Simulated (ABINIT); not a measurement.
# CsGeI3 (R3m) in ABINIT: single point with LDA

Aim: the single point of CsGeI3 with LDA.

Program: ABINIT 10.8.3 (patched build). These are calculated values, not measurements. Logs are shortened: lines on timing, memory, paths and dates and some standing lists are left out, and cuts for length are marked. The log counts tension as positive stress, the text compression.

## (1) The crystal as given

It takes space group R3m (No. 160, trigonal). The conventional cell has a = 8.358 Å, b = 8.358 Å, c = 10.610 Å, α = 90.00°, β = 90.00°, γ = 120.00°. Cs (site symmetry 3m) is surrounded by 12 I at 4.18 to 4.31 Å. I (site symmetry m) has 1 Ge at 2.75 Å as nearest neighbours. Ge (site symmetry 3m) is surrounded by 3 I at 2.75 Å.

## (2) Single point, LDA

run.abi reads:

```
# Pseudopotentials
pp_dirpath "./"
pseudos "Cs.hgh, I.hgh, Ge.hgh"

# Structure
acell 5.9828122128 5.9828122128 5.9828122127 Angstrom
rprim
     0.6985176622     0.4032893603     0.5911266933
    -0.6985176622     0.4032893603     0.5911266933
     0.0000000000    -0.8065787206     0.5911266933
ntypat 3
znucl 55 53 32
natom 5
typat 1 2 2 2 3
xred
     0.0100000000     0.0100000000     0.0100000000
     0.9987400000     0.5069300000     0.5069300000
     0.5069300000     0.5069300000     0.9987400000
     0.5069300000     0.9987400000     0.5069300000
     0.5394300000     0.5394300000     0.5394300000

# Plane-wave basis
ecut 14.0

# k points
kptopt 1
ngkpt 4 4 4
nshiftk 1
shiftk 0.0 0.0 0.0

# Exchange and correlation
ixc 7

# Bands and occupations
nband 17
occopt 3
tsmear 0.00183747

# SCF cycle
nstep 100
tolvrs 1.0e-10

# Output
iomode 3
prtwf 0
prtden 0
prteig 0
prtebands 0
```

Potentials or basis: HGH LDA.

Started as:

```console
$ abinit run.abi > log 2>&1
```

run.abo:

```text
.Version 10.8.3 of ABINIT
 Symmetries : space group R3 m (#160); Bravais hR (rhombohedral)
================================================================================
 Values of the parameters that define the memory need of the present run
     intxc =       0    ionmov =       0      iscf =       7    lmnmax =       6
     lnmax =       6     mgfft =      40  mpssoang =       3    mqgrid =    3001
     natom =       5  nloc_mem =       1    nspden =       1   nspinor =       1
    nsppol =       1      nsym =       6    n1xccc =       0    ntypat =       3
    occopt =       3   xclevel =       1
       mpw =        3628          nfft =       64000          nkpt =          13
================================================================================
================================================================================

--------------------------------------------------------------------------------
------------- Echo of variables that govern the present computation ------------
--------------------------------------------------------------------------------
 -outvars: echo values of preprocessed input variables --------
            acell      1.1305876545E+01  1.1305876545E+01  1.1305876545E+01 Bohr
              amu      1.32905430E+02  1.26904470E+02  7.26100000E+01
             ecut      1.40000000E+01 Hartree
              ixc           7
         kptrlatt        4    0    0      0    4    0      0    0    4
          kptrlen      4.52235062E+01
            natom           5
            nband          17
            ngfft          40      40      40
             nkpt          13
            nstep         100
             nsym           6
           ntypat           3
           occopt           3
           prtden           0
        prtebands           0
           prteig           0
            prtwf           0
            rprim      6.9851766220E-01  4.0328936030E-01  5.9112669330E-01
                      -6.9851766220E-01  4.0328936030E-01  5.9112669330E-01
                       0.0000000000E+00 -8.0657872060E-01  5.9112669330E-01
          spgroup         160
           tolvrs      1.00000000E-10
           tsmear      1.83747000E-03 Hartree
            typat      1  2  2  2  3
           xangst     -1.1307139409E-20  8.0657923623E-13  1.0609800000E-01
                       2.0553231711E+00  1.1866413862E+00  7.1177611599E+00
                      -6.5233395892E-17 -2.3732827721E+00  7.1177611599E+00
                      -2.0553231711E+00  1.1866413862E+00  7.1177611599E+00
                       2.0059104342E-16  4.3509684896E-11  5.7232444139E+00
            xcart     -2.1367396751E-20  1.5242138553E-12  2.0049616250E-01
                       3.8839978937E+00  2.2424272295E+00  1.3450619222E+01
                      -1.2327325250E-16 -4.4848544587E+00  1.3450619222E+01
                      -3.8839978937E+00  2.2424272295E+00  1.3450619222E+01
                       3.7906213537E-16  8.2221388278E-11  1.0815364494E+01
             xred      1.0000000000E-02  1.0000000000E-02  1.0000000000E-02
                       9.9874000000E-01  5.0693000000E-01  5.0693000000E-01
                       5.0693000000E-01  5.0693000000E-01  9.9874000000E-01
                       5.0693000000E-01  9.9874000000E-01  5.0693000000E-01
                       5.3943000000E-01  5.3943000000E-01  5.3943000000E-01
            znucl       55.00000   53.00000   32.00000

================================================================================

 chkinp: Checking input parameters for consistency.

================================================================================
== DATASET  1 ==================================================================

--- !DatasetInfo
iteration_state: {dtset: 1, }
dimensions: {natom: 5, nkpt: 13, mband: 17, nsppol: 1, nspinor: 1, nspden: 1, mpw: 3628, }
cutoff_energies: {ecut:  14.0, pawecutdg:  -1.0, }
electrons: {nelect:   2.60000000E+01, charge:   0.00000000E+00, occopt:   3.00000000E+00, tsmear:   1.83747000E-03, }
meta: {optdriver: 0, ionmov: 0, optcell: 0, iscf: 7, paral_kgb: 0, }
...

 Exchange-correlation functional for the present dataset will be:
  LDA: Perdew-Wang 92 LSD fit to Ceperley-Alder data - ixc=7
  J.P.Perdew and Y.Wang, PRB 45, 13244 (1992)

 Real(R)+Recip(G) space primitive vectors, cartesian coordinates (Bohr,Bohr^-1):
 R(1)=  7.8973545  4.5595397  6.6832054  G(1)=  0.0633123  0.0365534  0.0498763
 R(2)= -7.8973545  4.5595397  6.6832054  G(2)= -0.0633123  0.0365534  0.0498763
 R(3)=  0.0000000 -9.1190794  6.6832054  G(3)=  0.0000000 -0.0731068  0.0498763
 Unit cell volume ucvol=  1.4439052E+03 bohr^3
 Angles (23,13,12)=  8.86163930E+01  8.86163930E+01  8.86163930E+01 degrees

 getcut: wavevector=  0.0000  0.0000  0.0000  ngfft=  40  40  40
         ecut(hartree)=     14.000   => boxcut(ratio)=   2.10172

--- Pseudopotential description ------------------------------------------------
- pspini: atom type   1  psp file is ./Cs.hgh
    3    1    2    0      2001   0.00000      pspcod,pspxc,lmax,lloc,mmax,r2well

 pspatm : COMMENT -
  the projectors are not normalized,
  so that the KB energies are not consistent with
  definition in PRB44, 8503 (1991).
  However, this does not influence the results obtained hereafter.

- pspini: atom type   2  psp file is ./I.hgh
    3    1    2    0      2001   0.00000      pspcod,pspxc,lmax,lloc,mmax,r2well

 pspatm : COMMENT -
  the projectors are not normalized,
  so that the KB energies are not consistent with
  definition in PRB44, 8503 (1991).
  However, this does not influence the results obtained hereafter.

- pspini: atom type   3  psp file is ./Ge.hgh
    3    1    2    0      2001   0.00000      pspcod,pspxc,lmax,lloc,mmax,r2well

 pspatm : COMMENT -
  the projectors are not normalized,
  so that the KB energies are not consistent with
  definition in PRB44, 8503 (1991).
  However, this does not influence the results obtained hereafter.

   4.66475721E+03                                ecore*ucvol(ha*bohr**3)
--------------------------------------------------------------------------------

================================================================================

--- !BeginCycle
iteration_state: {dtset: 1, }
solver: {iscf: 7, nstep: 100, nline: 4, wfoptalg: 0, }
tolerances: {tolvrs: 1.00E-10, }
...

     iter   Etot(hartree)      deltaE(h)  residm     vres2
 ETOT  1  -38.881188382678    -3.888E+01 4.511E-02 9.372E+01
 ETOT  2  -38.947016485555    -6.583E-02 2.955E-03 2.380E+00
 ETOT  3  -38.947349969989    -3.335E-04 1.270E-03 7.461E-01
 ETOT  4  -38.947418996787    -6.903E-05 6.934E-04 2.366E-01
 ETOT  5  -38.947442462149    -2.347E-05 5.700E-04 2.973E-02
 ETOT  6  -38.947444855789    -2.394E-06 2.276E-04 1.899E-03
 ETOT  7  -38.947444981790    -1.260E-07 2.679E-04 6.656E-05
 ETOT  8  -38.947444989750    -7.960E-09 9.021E-05 1.881E-06
 ETOT  9  -38.947444989993    -2.430E-10 1.169E-04 6.291E-08
 ETOT 10  -38.947444990002    -8.342E-12 3.093E-05 3.489E-09
 ETOT 11  -38.947444990002    -3.979E-13 3.931E-05 4.783E-10
 ETOT 12  -38.947444990003    -6.040E-13 1.019E-05 6.973E-11

 At SCF step   12       vres2   =  6.97E-11 < tolvrs=  1.00E-10 =>converged.

 Cartesian components of stress tensor (hartree/bohr^3)
  sigma(1 1)=  5.66390011E-05  sigma(3 2)= -3.61441474E-14
  sigma(2 2)=  5.66390012E-05  sigma(3 1)=  0.00000000E+00
  sigma(3 3)=  5.28608290E-05  sigma(2 1)=  0.00000000E+00

--- !ResultsGS
iteration_state: {dtset: 1, }
comment   : Summary of ground state results
lattice_vectors:
- [  7.8973545,   4.5595397,   6.6832054, ]
- [ -7.8973545,   4.5595397,   6.6832054, ]
- [  0.0000000,  -9.1190794,   6.6832054, ]
lattice_lengths: [  11.30588,   11.30588,   11.30588, ]
lattice_angles: [ 88.616,  88.616,  88.616, ] # degrees, (23, 13, 12)
lattice_volume:   1.4439052E+03
convergence: {deltae: -6.040E-13, res2:  6.973E-11, residm:  1.019E-05, diffor: null, }
etotal    :  -3.89474450E+01
entropy   :   0.00000000E+00
fermie    :  -3.47854312E-02
cartesian_stress_tensor: # hartree/bohr^3
- [  5.66390011E-05,   0.00000000E+00,   0.00000000E+00, ]
- [  0.00000000E+00,   5.66390012E-05,  -3.61441474E-14, ]
- [  0.00000000E+00,  -3.61441474E-14,   5.28608290E-05, ]
pressure_GPa:  -1.6293E+00
xred      :
- [  1.0000E-02,   1.0000E-02,   1.0000E-02, Cs]
- [  9.9874E-01,   5.0693E-01,   5.0693E-01,  I]
- [  5.0693E-01,   5.0693E-01,   9.9874E-01,  I]
- [  5.0693E-01,   9.9874E-01,   5.0693E-01,  I]
- [  5.3943E-01,   5.3943E-01,   5.3943E-01, Ge]
cartesian_forces: # hartree/bohr
- [  1.55716917E-20,  -2.38966198E-15,   2.92614670E-04, ]
- [  4.70181935E-04,   2.71459667E-04,  -5.83640570E-04, ]
- [ -5.92288831E-20,  -5.42919334E-04,  -5.83640570E-04, ]
- [ -4.70181935E-04,   2.71459667E-04,  -5.83640570E-04, ]
- [ -5.00947175E-20,  -1.19095011E-14,   1.45830704E-03, ]
force_length_stats: {min:   2.92614670E-04, max:   1.45830704E-03, mean:   8.28455372E-04, }
...

 Integrated electronic density in atomic spheres:
 ------------------------------------------------
 Atom  Sphere_radius  Integrated_density
    1        2.00000          0.00782698
    2        2.00000          2.90016163
    3        2.00000          2.90016163
    4        2.00000          2.90016163
    5        2.00000          1.55446525
================================================================================

 ----iterations are completed or convergence reached----

 Mean square residual over all n,k,spin=   15.192E-08; max=  10.195E-06
 reduced coordinates (array xred) for    5 atoms
       0.010000000000      0.010000000000      0.010000000000
       0.998740000000      0.506930000000      0.506930000000
       0.506930000000      0.506930000000      0.998740000000
       0.506930000000      0.998740000000      0.506930000000
       0.539430000000      0.539430000000      0.539430000000
 rms dE/dt=  6.0204E-03; max dE/dt=  6.3829E-03; dE/dt below (all hartree)
    1      -0.001948710569     -0.001948710569     -0.001948710569
    2      -0.001043441341      0.006382945461      0.006382945461
    3       0.006382945461      0.006382945461     -0.001043441341
    4       0.006382945461     -0.001043441341      0.006382945461
    5      -0.009739272131     -0.009739272131     -0.009739272131

 cartesian coordinates (angstrom) at end:
    1     -0.00000000000000     0.00000000000081     0.10609799999903
    2      2.05532317113115     1.18664138615078     7.11776115994451
    3     -0.00000000000000    -2.37328277213922     7.11776115991544
    4     -2.05532317113115     1.18664138615078     7.11776115994451
    5      0.00000000000000     0.00000000004351     5.72324441394759

 cartesian forces (hartree/bohr) at end:
    1      0.00000000000000    -0.00000000000000     0.00029261466967
    2      0.00047018193534     0.00027145966695    -0.00058364056977
    3     -0.00000000000000    -0.00054291933388    -0.00058364056977
    4     -0.00047018193534     0.00027145966695    -0.00058364056977
    5     -0.00000000000000    -0.00000000000001     0.00145830703964
 frms,max,avg= 5.2398956E-04 1.4583070E-03   0.000E+00  0.000E+00 -1.031E-06 h/b

 cartesian forces (eV/Angstrom) at end:
    1      0.00000000000000    -0.00000000000012     0.01504685129847
    2      0.02417772722155     0.01395901732033    -0.03001200478115
    3     -0.00000000000000    -0.02791803463992    -0.03001200478083
    4     -0.02417772722155     0.01395901732033    -0.03001200478115
    5     -0.00000000000000    -0.00000000000061     0.07498916304465
 frms,max,avg= 2.6944627E-02 7.4989163E-02   0.000E+00  0.000E+00 -5.304E-05 e/A
 length scales= 11.305876544928 11.305876544928 11.305876544739 bohr
              =  5.982812212800  5.982812212800  5.982812212700 angstroms
 Fermi (or HOMO) energy (hartree) =  -0.03479   Average Vxc (hartree)=  -0.25206
 Eigenvalues (hartree) for nkpt=  13  k points:
 kpt#   1, nband= 17, wtk=  0.01563, kpt=  0.0000  0.0000  0.0000 (reduced coord)
  -0.53144   -0.49487   -0.49487   -0.30989   -0.20975   -0.20975   -0.19812   -0.11488
  -0.11488   -0.10901   -0.10547   -0.10538   -0.10538    0.04712    0.07550    0.07750
   0.07751
      occupation numbers for kpt#   1
   2.00000    2.00000    2.00000    2.00000    2.00000    2.00000    2.00000    2.00000
   2.00000    2.00000    2.00000    2.00000    2.00000    0.00000    0.00000    0.00000
   0.00000
 prteigrs : prtvol=0 or 1, do not print more k-points.

--- !EnergyTerms
iteration_state     : {dtset: 1, }
comment             : Components of total free energy in Hartree
kinetic             :  1.15068802828752E+01
hartree             :  8.37345888514806E+00
xc                  : -7.99141721017246E+00
Ewald energy        : -3.00958925764393E+01
psp_core            :  3.23065327442424E+00
local_psp           : -2.35146338943145E+01
non_local_psp       : -4.56493256239543E-01
internal            : -3.89474444947183E+01
'-kT*entropy'       : -4.95284303629009E-07
total_energy        : -3.89474449900026E+01
total_energy_eV     : -1.05981396891706E+03
band_energy         : -6.14593470909985E+00
...

 Cartesian components of stress tensor (hartree/bohr^3)
  sigma(1 1)=  5.66390011E-05  sigma(3 2)= -3.61441474E-14
  sigma(2 2)=  5.66390012E-05  sigma(3 1)=  0.00000000E+00
  sigma(3 3)=  5.28608290E-05  sigma(2 1)=  0.00000000E+00

-Cartesian components of stress tensor (GPa)         [Pressure= -1.6293E+00 GPa]
- sigma(1 1)=  1.66637694E+00  sigma(3 2)= -1.06339753E-09
- sigma(2 2)=  1.66637695E+00  sigma(3 1)=  0.00000000E+00
- sigma(3 3)=  1.55521928E+00  sigma(2 1)=  0.00000000E+00

== END DATASET(S) ==============================================================
================================================================================

 -outvars: echo values of variables after computation  --------
            acell      1.1305876545E+01  1.1305876545E+01  1.1305876545E+01 Bohr
           etotal     -3.8947444990E+01
            fcart      1.5571691669E-20 -2.3896619755E-15  2.9261466967E-04
                       4.7018193534E-04  2.7145966695E-04 -5.8364056977E-04
                      -5.9228883136E-20 -5.4291933388E-04 -5.8364056977E-04
                      -4.7018193534E-04  2.7145966695E-04 -5.8364056977E-04
                      -5.0094717539E-20 -1.1909501067E-14  1.4583070396E-03
            rprim      6.9851766220E-01  4.0328936030E-01  5.9112669330E-01
                      -6.9851766220E-01  4.0328936030E-01  5.9112669330E-01
                       0.0000000000E+00 -8.0657872060E-01  5.9112669330E-01
           strten      5.6639001117E-05  5.6639001224E-05  5.2860828994E-05
                      -3.6144147373E-14  0.0000000000E+00  0.0000000000E+00
           xangst     -1.1307139409E-20  8.0657923623E-13  1.0609800000E-01
                       2.0553231711E+00  1.1866413862E+00  7.1177611599E+00
                      -6.5233395892E-17 -2.3732827721E+00  7.1177611599E+00
                      -2.0553231711E+00  1.1866413862E+00  7.1177611599E+00
                       2.0059104342E-16  4.3509684896E-11  5.7232444139E+00
             xred      1.0000000000E-02  1.0000000000E-02  1.0000000000E-02
                       9.9874000000E-01  5.0693000000E-01  5.0693000000E-01
                       5.0693000000E-01  5.0693000000E-01  9.9874000000E-01
                       5.0693000000E-01  9.9874000000E-01  5.0693000000E-01
                       5.3943000000E-01  5.3943000000E-01  5.3943000000E-01
 Calculation completed.
```

Run time: 17 s. Hardware: 1 thread of Intel Xeon 6975P-C (Granite Rapids), shared host; peak memory 0.07 GiB.

What came out:

| Item | Value |
| --- | --- |
| Free energy | -1059.8140 eV |
| Largest force | 0.075 eV/Å |
| Band gap on the k mesh | 0.76 eV, direct |
| Valence electrons inside the program's atomic spheres | Cs 0.01; I 2.90; Ge 1.55 |

Forces on the atoms (eV/Å):
```
Cs   0.000  0.000  0.015
I    0.024  0.014 -0.030
I    0.000 -0.028 -0.030
I   -0.024  0.014 -0.030
Ge   0.000  0.000  0.075
```

Caveat: the cutoff is too short for stress, so the log's stress isn't used; spin-orbit coupling is left out, which moves the levels of the heavy elements; HGH potentials are hard and often keep d shells in the core, so these values are rough.
